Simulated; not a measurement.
This input for LaH3 was spoiled on purpose:

```yaml
crystal:
  lattice:
    - [-1.9636243895, 1.9636243895, 2.8015290472]
    - [1.9636243895, -1.9636243895, 2.8015290472]
    - [1.9636243895, 1.9636243895, -2.8015290472]
  atoms:
    - { symbol: H, position: [0.75, 0.25, 0.5] }
    - { symbol: H, position: [0.25, 0.75, 0.5] }
    - { symbol: H, position: [0.5, 0.5, 0.0] }
    - { symbol: La, position: [0.0, 0.0, 0.0] }
basis:
  ecutwfc: "80 eV"
  ecutrho_ratio: 4
kpoints:
  mp_grid: { grid: [12, 12, 12] }
hamiltonian:
  xc: r2scan
scf:
  occupations: { method: gaussian, width: 0.05 }
  max_iter: 50
output:
  forces: true
  stress: true
```

Launched as:
```sh
dft run input.yaml --threads 4 --pin off --max-ram 7168MiB --backend cpu --events-out ev --progress --plain --runs-dir out
```

**Question.** What is wrong with it?

**Answer.** A cutoff far too low. Against the sound input: basis.ecutwfc: 500 → "80 eV" (the cap on iterations is only a precaution).

What the program printed:

```
Warning: basis.ecutwfc = 80 eV is below the records' recommended 500 eV, and the density's cutoff is lower with it unless basis.ecutrho_ratio is high enough to keep the records' density cutoff: compare with a run at a higher cutoff
Warning: basis.ecutrho_ratio = 4 (ecutrho = 320 eV) is below the records' recommended 2000 eV
```

SCF trace (energy estimate counted from the last row):
```
iteration   ΔE (eV)  density residual (eV)
        1     0.242                 1.21e0
        2    -0.042                4.51e-1
        3    -0.011                4.23e-2
        4   1.6e-04                5.17e-3
        5  -5.1e-05                2.91e-4
        6  -1.2e-05                6.37e-5
        7     0.000                2.25e-6
        8     0.000                4.06e-9
```

```
SCF 1 converged in 8 iterations: F = -6301.628000 eV  dr2 = 4.06e-9
SCF converged after 8 iterations
Free energy (F): -6301.628000 eV
E sigma→0 (E₀):  -6301.627836 eV
Entropy (-TS):   -0.000328 eV (-0.082 meV/atom)
Fermi energy:    11.912067 eV
--- Forces (eV/Å), atoms counted from 1 ---
  atom   1  H      0.00000000     0.00000000     0.00000000
  atom   2  H      0.00000000     0.00000000     0.00000000
  atom   3  H      0.00000000     0.00000000     0.00000000
  atom   4  La     0.00000000     0.00000000     0.00000000
--- Stress (GPa, compression-positive) ---
       18.388981       0.000000       0.000000
        0.000000      18.388981       0.000000
        0.000000       0.000000      17.994043
  P = ⅓ Tr σ = 18.2573 GPa (182.573 kbar)
```

The run converged all the same; its pressure of 18 GPa shows the fault against the sound run's. Its energy lies 3400 meV/atom from the sound one. Cost: 0.63 s on 4 threads of Arm Neoverse V2, with other jobs on the host, peak memory 0.27 GiB. The run before the change (r²SCAN, 500 eV, 12×12×12 mesh) gave:

| run | P (GPa) | gap on the mesh (eV) | cell moment (μB) | largest force component (eV/Å) |
| --- | --- | --- | --- | --- |
| sound | 0.1 | 0.12 | – | 0.000 |
| spoiled | 18.3 | metal | – | 0.000 |

The chain of runs began from a structure of the Materials Project database, expanded in volume; all values here are this work's own. Such entries can be computed or ordered models and not known phases.
